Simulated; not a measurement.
# CuO (Tenorite) (C2/c): reference runs

How does CuO (Tenorite) come out in PBEsol? The cell is run as given and disturbed.

Program: an electronic-structure code. These are calculated values, not measurements. Logs are shortened: lines on timing, memory, paths and dates and some standing lists are left out, and cuts for length are marked.

## Step 1: The crystal as given

The structure is monoclinic, space group C2/c (No. 15). The conventional cell has a = 4.684 Å, b = 3.423 Å, c = 5.129 Å, α = 90.00°, β = 99.54°, γ = 90.00°. Cu (site symmetry -1) is surrounded by 4 O at 1.95 to 1.96 Å. Around O (site symmetry 2) lie 4 Cu at 1.95 to 1.96 Å.

## Step 2: Single point, PBEsol

Input file input.yaml:

```yaml
crystal:
  lattice:
    - [2.34185, -1.7113, 0.0]
    - [2.34185, 1.7113, 0.0]
    - [-0.8500274268, 0.0, 5.0578693947]
  atoms:
    - { symbol: Cu, position: [0.5, 0.0, 0.5] }
    - { symbol: Cu, position: [0.0, 0.5, 0.0] }
    - { symbol: O, position: [0.4184, 0.5816, 0.75] }
    - { symbol: O, position: [0.5816, 0.4184, 0.25] }
hamiltonian:
  xc: pbesol
  pseudopotentials: { kind: paw }
kpoints:
  mp_grid: { grid: [10, 10, 5] }
scf:
  occupations: { method: fermi_dirac, width: 0.05 }
output:
  forces: true
  stress: true
  eigenvalues: true
```

Potentials or basis: built-in PAW.

On the command line:

```bash
> dft run input.yaml --threads 2 --pin off --max-ram 5632MiB --backend cpu --events-out ev --progress --plain --runs-dir out
```

The program printed:

```text
Warning: RAYON_NUM_THREADS=2 ignored (pool sized by the plan → 2); use --threads N
Engine: dft, aarch64-unknown-linux-gnu
Pseudopotentials: kind: paw
Pseudopotential: Cu, paw, valence charge 19, recommended cutoff 420 eV (normal), Cu.paw
Pseudopotential: O, paw, valence charge 6, recommended cutoff 420 eV (normal), O.paw
Functional definition: PBEsol
  exchange = pbesol_x
  correlation = pbesol_c
Crystal: 4 atoms, lattice volume = 40.540 Å³
Basis set: ecut = 420 eV, 787 PW (Γ), exchange–correlation on 40×40×72 points (8 copies of the dense FFT grid, shifted against one another)
Bands: 30, of which v1, the nominal top of the filled ones, is band 25 counted from 1 (24 counted from 0)
Symmetry: 4 space group operations
Space group: C2/c (ITA 15), of the structure as read, at distance tolerance 3.4e-5 Å
k-points: 141 of 500
Non-local potential: Cu, projectors of the file, l = 0: 3, l = 1: 2, l = 2: 3, l = 3: 1
Non-local potential: O, projectors of the file, l = 0: 2, l = 1: 2, l = 2: 1
PAW form: soft (Blöchl's): semilocal exchange-correlation on the pseudo side does not see the compensation charge
PAW frozen core: Cu, regenerated for the run's functional, and the local potential with it (the file was generated under x = pbe(κ = 0.804, μ = 0.2195149727645171), c = pbe(β = 0.06672455060314922))
PAW frozen core: O, regenerated for the run's functional, and the local potential with it (the file was generated under x = pbe(κ = 0.804, μ = 0.2195149727645171), c = pbe(β = 0.06672455060314922))
PAW one-centre angular grid: Cu, 590 points (default); XC on 64 Gauss nodes
PAW one-centre angular grid: O, 110 points (default); XC on 64 Gauss nodes
Initial density: superposition of atomic densities (neutral atoms: chi_scale 0, normalization atom), corrected by the library's trained network
Initial wavefunctions: pseudopotential atomic-orbital guess
Functional: x = pbesol(κ = 0.804, μ = 0.12345679012345678), c = pbesol(β = 0.046)
SCF iter   1: F=—  HF=-14296.443852 eV  |F-HF|=—  |Δ(HF+E_count)|=         —  Δρ=1.92e-2  dr2=9.62e-2  ethr=1.77e-3  ⟨swp⟩=5.8  Hψ=14715  notcnv=0
preconditioner: auto → Kerker (q_TF=auto, 2.825 Å⁻¹)  [metal: Δε(μ)=0.011 eV  Ē_g=11.113 eV  σ=0.050 eV  W_gap=0.05  n_scr=20 (ndim 8)  ℏωp=34.0 eV  f_vac=0.000  D(μ)=2.31/eV (n_scr^D=26)]
SCF iter   2: F=—  HF=-14296.417747 eV  |F-HF|=—  |Δ(HF+E_count)|=   2.61e-2  Δρ=7.55e-3  dr2=1.99e-2  ethr=1.92e-4  ⟨swp⟩=2.4  Hψ=7940  notcnv=0
SCF iter   3: F=—  HF=-14296.413223 eV  |F-HF|=—  |Δ(HF+E_count)|=   4.52e-3  Δρ=2.71e-3  dr2=2.53e-3  ethr=3.99e-5  ⟨swp⟩=2.4  Hψ=6856  notcnv=0
SCF iter   4: F=—  HF=-14296.412629 eV  |F-HF|=—  |Δ(HF+E_count)|=   5.94e-4  Δρ=9.08e-4  dr2=2.36e-4  ethr=5.07e-6  ⟨swp⟩=2.9  Hψ=7290  notcnv=0
SCF iter   5: F=—  HF=-14296.412636 eV  |F-HF|=—  |Δ(HF+E_count)|=   7.13e-6  Δρ=2.05e-4  dr2=1.75e-5  ethr=4.72e-7  ⟨swp⟩=2.3  Hψ=5764  notcnv=0
SCF iter   6: F=—  HF=-14296.412639 eV  |F-HF|=—  |Δ(HF+E_count)|=   2.16e-6  Δρ=4.95e-5  dr2=7.27e-7  ethr=3.51e-8  ⟨swp⟩=2.2  Hψ=6289  notcnv=0
SCF iter   7: F=—  HF=-14296.412639 eV  |F-HF|=—  |Δ(HF+E_count)|=   1.72e-7  Δρ=2.45e-5  dr2=2.38e-7  ethr=2.00e-10  ⟨swp⟩=5.0  Hψ=17875  notcnv=0
SCF iter   8: F=-14296.412639 eV  HF=-14296.412639 eV  |F-HF|=1.49e-8  |Δ(HF+E_count)|=   2.27e-9  Δρ=6.42e-6  dr2=1.36e-8  ethr=2.00e-10  ⟨swp⟩=4.1  Hψ=15323  notcnv=0
SCF 1 converged in 8 iterations: F = -14296.412639 eV  dr2 = 1.36e-8
SCF converged after 8 iterations
Free energy (F): -14296.412639 eV
Harris-Foulkes:  -14296.412639 eV  (|F-HF|=1.49e-8)
Internal energy: -14296.393353 eV  (E = F + TS)
E sigma→0 (E₀):  -14296.402996 eV
Entropy (-TS):   -0.019286 eV (-4.821 meV/atom)
Fermi energy:    12.080890 eV
--- Per-component energies (eV) ---
  E_band       = -859.135324
  E_kinetic    = 941.430907
  E_local      = -9658.577658  (includes V_loc(G=0)·N_el)
  E_nonlocal   = 883.103619
  E_hartree    = 4177.201550
  E_xc         = -320.537306
  E_vxc        = -413.569450  (∫ρ·V_xc dr)
  E_paw        = -3555.175008  (= ΣΔE_a)
  E_vpaw       = -965.941083  (= ΣTr[D̂ρ^β])
  E_aug_tail   = 0.005496  (compensation charges beyond the density's cutoff)
  E_ewald      = -6764.327933
  E_core_change = 0.482980  (= ΣΔE_core)
  E_smearing   = -0.019286  (= −TS)
  E_closure    = 0.000000  (closes the sum)
  Σ components = -14296.412639   (vs F -14296.412639, Δ=0.00e0)
--- Forces (eV/Å), atoms counted from 1 ---
  atom   1  Cu     0.00000000     0.00000000     0.00000000
  atom   2  Cu     0.00000000     0.00000000     0.00000000
  atom   3  O     -0.00000000    -0.36189530    -0.00000000
  atom   4  O      0.00000000     0.36189530     0.00000000
  max |Σ_I F_I| component: 1.26e-29 eV/Å
--- Stress (GPa, compression-positive) ---
       -3.294194      -0.000000      -0.518798
       -0.000000      -0.205026      -0.000000
       -0.518813      -0.000000      -4.648297
  P = ⅓ Tr σ = -2.7158 GPa (-27.158 kbar)
--- Band table (eV; the first three rows and the last of 141) ---
  k-point 0: bands = ["-100.1754", "-100.1748", "-57.8638", "-57.8636", "-57.8288", "-57.8200", "-57.4150", "-57.4145", "-7.8360", "-6.4672", "3.8081", "6.4628", "6.8674", "8.7495", "8.9409", "8.9434", "9.0046", "9.1095", "9.3754", "9.4754", "9.7076", "9.8816", "9.9396", "10.4438", "12.2949", "13.0303", "13.7158", "17.9420", "20.1532", "25.2795"]
  k-point 1: bands = ["-100.1754", "-100.1748", "-57.8637", "-57.8636", "-57.8280", "-57.8209", "-57.4149", "-57.4145", "-7.7261", "-6.6253", "4.1944", "6.5442", "6.8968", "8.1372", "8.4069", "8.4747", "9.1183", "9.3105", "9.5751", "9.5902", "9.8109", "10.0011", "10.1799", "10.3357", "12.2622", "12.8728", "14.2507", "17.4208", "20.9586", "25.3189"]
  k-point 2: bands = ["-100.1752", "-100.1750", "-57.8637", "-57.8636", "-57.8258", "-57.8231", "-57.4148", "-57.4146", "-7.4218", "-7.0052", "5.2356", "6.6436", "6.7506", "6.9416", "8.0328", "8.0951", "9.2812", "9.3781", "9.6557", "9.7265", "9.7798", "9.9963", "10.4558", "10.5682", "12.2262", "12.4980", "15.3533", "16.4644", "22.6405", "24.5684"]
  k-point 140: bands = ["-100.1738", "-100.1737", "-57.8773", "-57.8760", "-57.8250", "-57.8231", "-57.4236", "-57.4227", "-6.3967", "-6.2836", "5.1508", "5.6642", "6.3733", "6.4577", "6.8417", "7.2375", "9.2385", "9.5355", "9.8401", "9.8617", "10.3579", "10.3692", "10.7594", "10.8489", "11.3859", "12.0323", "16.5873", "17.7637", "20.6196", "21.3262"]
```

Wall time 4.8 s (2 threads of Arm Neoverse V1, shared host); peak memory 0.4 GiB.

Results:

| Item | Value |
| --- | --- |
| Free energy | -14296.4126 eV |
| Pressure | -2.7 GPa |
| Largest force | 0.362 eV/Å |
| Band gap on the k mesh | none (metal or under the smearing width) |

Forces on the atoms (eV/Å):
```
Cu   0.000  0.000  0.000
Cu   0.000  0.000  0.000
O    0.000 -0.362  0.000
O    0.000  0.362  0.000
```

Stress tensor (GPa, compression positive):
```
-3.29  0.00 -0.52
 0.00 -0.21  0.00
-0.52  0.00 -4.65
```

Caveat: the pressure holds a Pulay correction of +0.8 GPa for the finite cutoff; the run has no spin polarisation; semilocal functionals often make such compounds metallic where correlation or magnetic order opens a gap, which also shifts bond lengths; the PAW data sets come from PBE, with cores solved anew for the run's functional, which leaves a small shift of forces and pressure.

## Step 3: Single point, PBEsol (atoms moved at random, drawn with an rms of 0.05 Å)

Input file input.yaml:

```yaml
crystal:
  lattice:
    - [2.34185, -1.7113, 0.0]
    - [2.34185, 1.7113, 0.0]
    - [-0.8500274268, 0.0, 5.0578693947]
  atoms:
    - { symbol: Cu, position: [0.506306, -0.008913, 0.500046] }
    - { symbol: Cu, position: [-0.00305, 0.511865, 0.007766] }
    - { symbol: O, position: [0.412581, 0.582175, 0.754304] }
    - { symbol: O, position: [0.579359, 0.409346, 0.251624] }
hamiltonian:
  xc: pbesol
  pseudopotentials: { kind: paw }
kpoints:
  mp_grid: { grid: [10, 10, 5] }
scf:
  occupations: { method: fermi_dirac, width: 0.05 }
output:
  forces: true
  stress: true
  eigenvalues: true
  write_density: true
  write_potential: true
  elf: true
  volumetric_format: npy
```

Potentials or basis: built-in PAW.

On the command line:

```bash
> dft run input.yaml --threads 2 --pin off --max-ram 5632MiB --backend cpu --events-out ev --progress --plain --runs-dir out
```

The program printed:

```text
Warning: RAYON_NUM_THREADS=2 ignored (pool sized by the plan → 2); use --threads N
[... 7 set-up lines as earlier in the session ...]
Crystal: 4 atoms, lattice volume = 40.540 Å³
Basis set: ecut = 420 eV, 787 PW (Γ), exchange–correlation on 40×40×72 points (8 copies of the dense FFT grid, shifted against one another)
Bands: 30, of which v1, the nominal top of the filled ones, is band 25 counted from 1 (24 counted from 0)
Symmetry: 1 space group operations
Space group: P1 (ITA 1), of the structure as read, at distance tolerance 3.4e-5 Å
k-points: 252 of 500 (time reversal used)
[... 10 set-up lines as earlier in the session ...]
SCF iter   1: F=—  HF=-14296.422191 eV  |F-HF|=—  |Δ(HF+E_count)|=         —  Δρ=1.92e-2  dr2=9.69e-2  ethr=1.77e-3  ⟨swp⟩=5.8  Hψ=26226  notcnv=0
preconditioner: auto → Kerker (q_TF=auto, 2.825 Å⁻¹)  [metal: Δε(μ)=0.011 eV  Ē_g=11.104 eV  σ=0.050 eV  W_gap=0.06  n_scr=20 (ndim 8)  ℏωp=34.0 eV  f_vac=0.000  D(μ)=2.29/eV (n_scr^D=22)]
SCF iter   2: F=—  HF=-14296.396083 eV  |F-HF|=—  |Δ(HF+E_count)|=   2.61e-2  Δρ=7.57e-3  dr2=2.01e-2  ethr=1.94e-4  ⟨swp⟩=2.5  Hψ=14199  notcnv=0
SCF iter   3: F=—  HF=-14296.391551 eV  |F-HF|=—  |Δ(HF+E_count)|=   4.53e-3  Δρ=2.72e-3  dr2=2.58e-3  ethr=4.02e-5  ⟨swp⟩=2.5  Hψ=12306  notcnv=0
SCF iter   4: F=—  HF=-14296.390957 eV  |F-HF|=—  |Δ(HF+E_count)|=   5.95e-4  Δρ=9.16e-4  dr2=2.41e-4  ethr=5.16e-6  ⟨swp⟩=3.0  Hψ=13152  notcnv=0
SCF iter   5: F=—  HF=-14296.390968 eV  |F-HF|=—  |Δ(HF+E_count)|=   1.10e-5  Δρ=4.22e-4  dr2=5.99e-5  ethr=4.81e-7  ⟨swp⟩=2.5  Hψ=10649  notcnv=0
SCF iter   6: F=—  HF=-14296.390962 eV  |F-HF|=—  |Δ(HF+E_count)|=   5.61e-6  Δρ=3.10e-4  dr2=2.78e-5  ethr=1.20e-7  ⟨swp⟩=1.0  Hψ=7560  notcnv=0
SCF iter   7: F=—  HF=-14296.390961 eV  |F-HF|=—  |Δ(HF+E_count)|=   1.33e-6  Δρ=1.06e-4  dr2=3.31e-6  ethr=5.55e-8  ⟨swp⟩=1.0  Hψ=7560  notcnv=0
SCF iter   8: F=—  HF=-14296.390960 eV  |F-HF|=—  |Δ(HF+E_count)|=   3.11e-7  Δρ=2.79e-5  dr2=2.84e-7  ethr=6.61e-9  ⟨swp⟩=1.0  Hψ=7560  notcnv=0
SCF iter   9: F=-14296.390960 eV  HF=-14296.390960 eV  |F-HF|=9.33e-9  |Δ(HF+E_count)|=   2.70e-8  Δρ=4.76e-6  dr2=1.12e-8  ethr=2.00e-10  ⟨swp⟩=7.1  Hψ=45474  notcnv=0
SCF 1 converged in 9 iterations: F = -14296.390960 eV  dr2 = 1.12e-8
SCF converged after 9 iterations
Free energy (F): -14296.390960 eV
Harris-Foulkes:  -14296.390960 eV  (|F-HF|=9.33e-9)
Internal energy: -14296.371753 eV  (E = F + TS)
E sigma→0 (E₀):  -14296.381356 eV
Entropy (-TS):   -0.019208 eV (-4.802 meV/atom)
Fermi energy:    12.068256 eV
--- Per-component energies (eV) ---
  E_band       = -859.001984
  E_kinetic    = 941.335452
  E_local      = -9657.317925  (includes V_loc(G=0)·N_el)
  E_nonlocal   = 883.277253
  E_hartree    = 4176.710141
  E_xc         = -320.485428
  E_vxc        = -413.500549  (∫ρ·V_xc dr)
  E_paw        = -3555.323358  (= ΣΔE_a)
  E_vpaw       = -966.226320  (= ΣTr[D̂ρ^β])
  E_aug_tail   = 0.005490  (compensation charges beyond the density's cutoff)
  E_ewald      = -6765.056358
  E_core_change = 0.482980  (= ΣΔE_core)
  E_smearing   = -0.019208  (= −TS)
  E_closure    = -0.000000  (closes the sum)
  Σ components = -14296.390960   (vs F -14296.390960, Δ=0.00e0)
--- Forces (eV/Å), atoms counted from 1 ---
  atom   1  Cu    -0.04633041     0.13908855     0.37379172
  atom   2  Cu    -0.18842696     0.00319565    -0.32783000
  atom   3  O      0.09641399    -0.47397398    -0.09799231
  atom   4  O      0.13834310     0.33169001     0.05203135
  max |Σ_I F_I| component: 7.57e-7 eV/Å
--- Stress (GPa, compression-positive) ---
       -3.299514      -0.173893      -0.816958
       -0.173893      -0.526043      -0.436702
       -0.816969      -0.436703      -5.015621
  P = ⅓ Tr σ = -2.9471 GPa (-29.471 kbar)
--- Band table (eV; the first three rows and the last of 252) ---
  k-point 0: bands = ["-100.1877", "-100.1596", "-57.8796", "-57.8433", "-57.8418", "-57.8093", "-57.4190", "-57.4047", "-7.8357", "-6.4548", "3.8220", "6.4649", "6.8621", "8.7502", "8.8716", "8.9520", "9.0840", "9.1172", "9.3513", "9.4842", "9.7276", "9.8925", "9.9529", "10.4517", "12.2821", "13.0119", "13.6942", "17.9202", "20.1570", "25.2184"]
  k-point 1: bands = ["-100.1877", "-100.1596", "-57.8796", "-57.8433", "-57.8416", "-57.8096", "-57.4190", "-57.4047", "-7.7287", "-6.6095", "4.2054", "6.5452", "6.8925", "8.1272", "8.4199", "8.4774", "9.1301", "9.3296", "9.5530", "9.6006", "9.8195", "10.0070", "10.1947", "10.3444", "12.2500", "12.8578", "14.2328", "17.4068", "20.9502", "25.2624"]
  k-point 2: bands = ["-100.1877", "-100.1596", "-57.8796", "-57.8432", "-57.8413", "-57.8100", "-57.4190", "-57.4047", "-7.4438", "-6.9690", "5.2357", "6.6447", "6.7495", "6.9490", "8.0325", "8.1066", "9.3011", "9.3990", "9.6480", "9.7133", "9.7798", "10.0035", "10.4637", "10.5777", "12.2173", "12.4894", "15.3395", "16.4555", "22.6130", "24.5361"]
  k-point 251: bands = ["-100.1863", "-100.1582", "-57.8928", "-57.8572", "-57.8407", "-57.8085", "-57.4274", "-57.4131", "-6.4610", "-6.2029", "5.1257", "5.6785", "6.3663", "6.4445", "6.8632", "7.2764", "9.2331", "9.5430", "9.8313", "9.8736", "10.3611", "10.3743", "10.7566", "10.8491", "11.3799", "12.0281", "16.6045", "17.7806", "20.6051", "21.3234"]
```

rho_z.tsv:

```text
# z_ang	rho[e/angstrom^3]
# format = dft-planar-average/11
# lattice	2.341850000	-1.711300000	0.000000000
# lattice	2.341850000	1.711300000	0.000000000
# lattice	-0.850027427	0.000000000	5.057869395
# sites	4
# site	29	0.739766982	-0.881694275	2.529167359
# site	29	1.184967095	0.881174040	0.039279414
# site	8	1.688390250	0.290226212	3.815171116
# site	8	2.101511503	-0.290943247	1.272681329
0.000000	3.299002e0
0.142467	3.073829e0
0.284933	2.124775e0
0.427400	1.216120e0
0.569867	7.121551e-1
0.712333	5.464752e-1
[... 28 lines left out ...]
4.843867	1.562159e0
4.986333	2.576253e0
```

v_z.tsv:

```text
# z_ang	v_es[eV]	v_tot[eV]
# format = dft-planar-average/11
# xc	pbesol
# density_cutoff_ev	1680
# datasets	Cu=:simpson_from_first_knot:soft:shift=-1116002	O=:simpson_from_first_knot:soft:shift=-234619
# lattice	2.341850000	-1.711300000	0.000000000
# lattice	2.341850000	1.711300000	0.000000000
# lattice	-0.850027427	0.000000000	5.057869395
# sites	4
# site	29	0.739766982	-0.881694275	2.529167359
# site	29	1.184967095	0.881174040	0.039279414
# site	8	1.688390250	0.290226212	3.815171116
# site	8	2.101511503	-0.290943247	1.272681329
0.000000	7.741026e-1	-1.135198e1
0.142467	9.501145e-1	-1.115459e1
0.284933	1.964633e0	-9.940761e0
0.427400	3.825094e0	-7.838659e0
0.569867	6.139193e0	-5.393562e0
0.712333	7.593080e0	-3.973380e0
[... 28 lines left out ...]
4.843867	2.996319e0	-8.629014e0
4.986333	1.462241e0	-1.047536e1
```

Run time: 19 s. Hardware: 2 threads of Arm Neoverse V1, shared host; peak memory 0.48 GiB.

What came out:

```
Free energy            : -14296.3910 eV
Pressure               : -2.9 GPa
Largest force          : 0.494 eV/Å
Band gap on the k mesh : none (metal or under the smearing width)
```

Forces in eV/Å, atoms in the order of the input:
```
Cu  -0.046  0.139  0.374
Cu  -0.188  0.003 -0.328
O    0.096 -0.474 -0.098
O    0.138  0.332  0.052
```

Levels at points of the mesh, in eV from the Fermi level:
```csv
k point,band 22,band 23,band 24,band 25,band 26,band 27,band 28,band 29
"(0.00, 0.00, 0.00)",-2.18,-2.12,-1.62,0.21,0.94,1.63,5.85,8.09
"(0.00, -0.50, 0.00)",-1.57,-1.49,-1.38,-0.03,0.28,4.83,6.18,6.84
"(-0.50, 0.00, 0.00)",-1.57,-1.48,-1.37,-0.02,0.24,4.74,6.18,6.90
"(-0.50, -0.50, 0.00)",-2.09,-1.66,-1.19,-0.62,1.07,3.23,6.94,8.41
```

Caveat: the pressure holds a Pulay correction of +0.8 GPa for the finite cutoff; the run has no spin polarisation; semilocal functionals often make such compounds metallic where correlation or magnetic order opens a gap, which also shifts bond lengths; the PAW data sets come from PBE, with cores solved anew for the run's functional, which leaves a small shift of forces and pressure.
